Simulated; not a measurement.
Ta2C, 3 atoms in the cell. Symmetry: P-3m1, No. 164, trigonal system. The conventional cell has a = 3.106 Å, b = 3.106 Å, c = 4.946 Å, α = 90.00°, β = 90.00°, γ = 120.00°. Ta (site symmetry 3m) is surrounded by 3 C at 2.18 Å. C (site symmetry -3m) has 6 Ta at 2.18 Å as nearest neighbours. 

| Quantity | Value |
| --- | --- |
| Program | unnamed code |
| Task | single point |
| Functional | HSE06 form with a typed share of exact exchange |
| Potentials or basis | built-in PAW |
| Cutoff | 420 eV (not typed: the program's choice for these potentials) |
| k mesh | 5 × 5 × 3 |
| Occupations | fermi-dirac, width 0.05 eV |
| Spin | no spin polarisation |
| Screening (1/Å) | 0.2 |
| Share of exact exchange | 0.5 |

Potentials or basis: built-in PAW.

Launch:

```bash
$ dft run input.yaml --threads 2 --pin off --max-ram 5632MiB --backend cpu --events-out ev --progress --plain --runs-dir out
```

Hardware: 2 threads of Intel(R) Xeon(R) Platinum 8223CL CPU @ 3.00GHz (Skylake/Cascade Lake), with other jobs on the host.

Estimate the wall time of this run.

Wall time 14 s on 2 threads of Intel(R) Xeon(R) Platinum 8223CL CPU @ 3.00GHz (Skylake/Cascade Lake) (shared host), peak memory 0.77 GiB. Counts: scf iterations 24, plane waves 809, k points 12, bands 19.
